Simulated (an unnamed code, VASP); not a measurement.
# Sn24O47 (V_O hop (2.6 A)) in two plane-wave programs, part 3 of 3

Aim: how closely do two programs agree when they are given the same cell, functional and k mesh? The unnamed-code run is a path of several images between two structures; VASP solves one of them, and the two are compared there.

VASP 6.6.1 and the unnamed code.

So far. Step 6 (VASP: single point, PBEsol, pair 2): The run ends at a pressure of 4.40 GPa, with forces up to 1.8 eV/Å.

**9. VASP: single point, PBEsol, pair 3**

Level of this step: PBEsol; plane waves and PAW (Sn_d, O) (VASP).

The same cell, functional and mesh now go to VASP, with its own data sets.

The input, INCAR:

```
SYSTEM = Sn24O47
PREC = Accurate
ENCUT = 520
EDIFF = 1E-06
NELM = 120
ISMEAR = 0
SIGMA = 0.01
LREAL = Auto
ALGO = Normal
GGA = PS
NBANDS = 358
LORBIT = 11
LWAVE = .FALSE.
LCHARG = .FALSE.
ISIF = 2
ISYM = 0
LASPH = .TRUE.
GGA_COMPAT = .FALSE.
EFERMI = MIDGAP
```

The input, POSCAR:

```
Sn24O47
1.0
    9.5356239186      0.0000000000      0.0000000000
    0.0000000000      9.5356239186      0.0000000000
    0.0000000000      0.0000000000      9.6357077492
Sn O
24 47
Direct
    0.2474346745      0.2476232305      0.1665616104
    0.9999290031      0.9996221537      0.0004021500
    0.2530898891      0.2537827646      0.5004488643
    0.0005479453      0.0002818903      0.3335092848
    0.2474935065      0.2476778678      0.8344477862
    0.0006253393      0.0003565577      0.6672825876
    0.2482242400      0.7518684735      0.1663186599
    0.9997366717      0.5001126345      0.0004048483
    0.2449397145      0.7540507115      0.5003985307
    0.9997283869      0.5002252648      0.3336007156
    0.2481292279      0.7517686374      0.8344970820
    0.9998227699      0.5000267461      0.6672617277
    0.7525584127      0.2475109149      0.1658328627
    0.4998668195      0.9998010618      0.0004086882
    0.7552739141      0.2439862373      0.5003961437
    0.4995427715      0.0000246444      0.3335861863
    0.7524634005      0.2474245021      0.8349794545
    0.4993486573      0.0001197614      0.6672067239
    0.7517317232      0.7519842499      0.1665396089
    0.4985540580      0.5007968058      0.0004140848
    0.7488938386      0.7494841513      0.5003981156
    0.5034534752      0.4976850011      0.3120129915
    0.7518050273      0.7520626926      0.8341086311
    0.5033997818      0.4976562667      0.6888082508
    0.0937890386      0.4006070324      0.1674756066
    0.3996628886      0.0932228460      0.1671683121
    0.1508329200      0.1514083412      0.0002747074
    0.3456610735      0.3462146817      0.0007635142
    0.0956826745      0.4016629675      0.5003703024
    0.4012190532      0.0959714863      0.5003399984
    0.1523887700      0.1531134210      0.3355141194
    0.3487566234      0.3454364421      0.3280946332
    0.0943438004      0.4010836661      0.8334904097
    0.4001113123      0.0936774570      0.8338184604
    0.1524470777      0.1531450918      0.6651010146
    0.3488126239      0.3454734612      0.6731687146
    0.0970682158      0.9032886651      0.1683600253
    0.4012203116      0.5996165588      0.1610803317
    0.1517322844      0.6541067531      0.0003020017
    0.3457375236      0.8479950624      0.0005071760
    0.0958101964      0.9034392582      0.5003903320
    0.1611717296      0.6466830123      0.3352892267
    0.3538727019      0.8375449858      0.3365186123
    0.0969953312      0.9032184022      0.8324508390
    0.4011128200      0.5995144155      0.8397697617
    0.1618911372      0.6460473958      0.6649216816
    0.3532658197      0.8382307302      0.6648908587
    0.6009145336      0.4002466994      0.1579414859
    0.9037559654      0.0965932600      0.1683200697
    0.6540333441      0.1511209977      0.0002868497
    0.8486730464      0.3457695090      0.0005156860
    0.4582746800      0.5303820750      0.5004760548
    0.9037498829      0.0954911821      0.5003911623
    0.6458572667      0.1611248528      0.3340166684
    0.8376308743      0.3548017444      0.3352424216
    0.6005732870      0.3999226514      0.8428868134
    0.9036605338      0.0964926897      0.8324856055
    0.6450871021      0.1619825837      0.6660665897
    0.8384532641      0.3540515051      0.6662897181
    0.5984725330      0.9048285748      0.1675424413
    0.9053379279      0.5994044070      0.1672238347
    0.6534480652      0.6540559960      0.0000819867
    0.8481916935      0.8487610322      0.0005586512
    0.5989494813      0.9050826746      0.5004519777
    0.9048204998      0.5993884667      0.5004804136
    0.6542093158      0.6515746692      0.3303251907
    0.8474219484      0.8480656399      0.3347145933
    0.5989648972      0.9053992768      0.8331388009
    0.9058138276      0.5998602765      0.8334386232
    0.6542742303      0.6516989400      0.6700835235
    0.8474848703      0.8481415657      0.6662874349
```

The input, KPOINTS:

```
Points of the shifted mesh
1
Reciprocal
 0.2500000000  0.2500000000  0.2500000000 1
```

Potentials, in the order of the species: Sn_d and O (PBE family, release 64).

On the command line:

```
$ export OMP_NUM_THREADS=3
$ mpirun -np 1 vasp_std
```

Log:

```text
[... set-up lines as in an earlier step ...]
 entering main loop
       N       E                     dE             d eps       ncg     rms          rms(c)
DAV:   1     0.139745602222E+05    0.13975E+05   -0.23152E+05   716   0.274E+03
DAV:   2     0.303505133567E+04   -0.10940E+05   -0.10539E+05   716   0.870E+02
DAV:   3    -0.876047634590E+02   -0.31227E+04   -0.29770E+04   748   0.353E+02
DAV:   4    -0.509212181580E+03   -0.42161E+03   -0.41228E+03   840   0.137E+02
[...]
DAV:  14    -0.465261280406E+03   -0.55640E-05   -0.72666E-05  1016   0.350E-02    0.116E-02
DAV:  15    -0.465261280222E+03    0.18418E-06   -0.14970E-05   896   0.148E-02    0.587E-03
DAV:  16    -0.465261279467E+03    0.75473E-06   -0.43164E-06   640   0.851E-03
   1 F= -.46526128E+03 E0= -.46526128E+03  d E =0.000000E+00
```

From OUTCAR (step 9):

```text
 POSITION                                       TOTAL-FORCE (eV/Angst)
 -----------------------------------------------------------------------------------
      2.35944      2.36124      1.60494         0.006665     -0.011457      0.003132
      9.53495      9.53202      0.00387         0.019600     -0.016537     -0.000827
      2.41337      2.41998      4.82218        -0.020674     -0.021102     -0.004111
      0.00523      0.00269      3.21360         0.013098     -0.031779      0.030757
      2.36001      2.36176      8.04049         0.002658     -0.017178      0.002478
      0.00596      0.00340      6.42974         0.010015     -0.032103     -0.026388
      2.36697      7.16953      1.60260         0.037915     -0.036727      0.016378
      9.53311      4.76889      0.00390         0.014072     -0.006323     -0.000154
      2.33565      7.19034      4.82169         0.117119     -0.129761      0.003696
      9.53303      4.76996      3.21448         0.007484      0.003755      0.004562
      2.36607      7.16858      8.04097         0.042280     -0.037820     -0.010378
      9.53393      4.76807      6.42954         0.009277      0.004180     -0.005628
      7.17611      2.36017      1.59792         0.017896     -0.016729     -0.011414
      4.76654      9.53373      0.00394         0.009997     -0.014544     -0.000325
[...]
-----------------------------------------------------------------------------------
    total drift:                                0.025361      0.018017     -0.027061

  FREE ENERGIE OF THE ION-ELECTRON SYSTEM (eV)
  ---------------------------------------------------
  free  energy   TOTEN  =      -465.2612794669 eV

  energy  without entropy=     -465.2612794669  energy(sigma->0) =     -465.26127947
```

The run ends at a pressure of 4.40 GPa, with forces up to 1.8 eV/Å.

**10. Comparison**

Forces on 8 of the 71 atoms, those with the largest forces and the largest differences (eV/Å; atoms numbered as in POSCAR):

```
atom        unnamed x, y, z           VASP x, y, z
 Sn9   0.103, -0.106, 0.001   0.117, -0.130, 0.004
Sn22   0.095, -0.130, 0.151   0.106, -0.145, 0.173
Sn24  0.101, -0.131, -0.126  0.113, -0.145, -0.148
 O36  0.069, -0.072, -0.050  0.081, -0.066, -0.058
 O38   0.052, -0.060, 0.100   0.024, -0.029, 0.096
 O45  0.055, -0.058, -0.104  0.026, -0.027, -0.100
 O52  -1.187, 1.309, -0.019  -1.221, 1.334, -0.020
 O56   0.003, -0.010, 0.003   0.032, -0.041, 0.016
```

The forces differ by 12 meV/Å r.m.s., which is 9.6 % of the r.m.s. force of 0.129 eV/Å (both taken over all components).

**11. Results**

| Quantity | Value |
| --- | --- |
| r.m.s. force difference (single point, PBEsol, pair 1) | 14 meV/Å |
| r.m.s. force difference (single point, PBEsol, pair 2) | 13 meV/Å |
| r.m.s. force difference (single point, PBEsol, pair 3) | 12 meV/Å |

**Reading.** The r.m.s. force difference is 14 meV/Å (single point, PBEsol, pair 1), beyond the 12 meV/Å picked in this series as the mark of a large difference. What causes the difference of the single point, PBEsol, pair 1 pair stays open here. What causes the difference of the single point, PBEsol, pair 2 pair stays open here. What causes the difference of the single point, PBEsol, pair 3 pair stays open here. 4 further pairs of this series are not shown here. How closely two codes agree says nothing of how well the functional describes the real material.

[Lines on the potential files, build, host, timing and source positions are cut from VASP's logs without a mark.]

[Logs are printed without paths, hosts, clocks, repeated set-up lines and the standing remarks that a program may print on its own settings, such as how far it seeks lower states.]

[Hosts, paths, dates, database ids (printed as entryN), source tags and the programs' standing remarks are cut or masked in the printed files.]

[VASP runs that did not converge can be left out without a line of their own.]
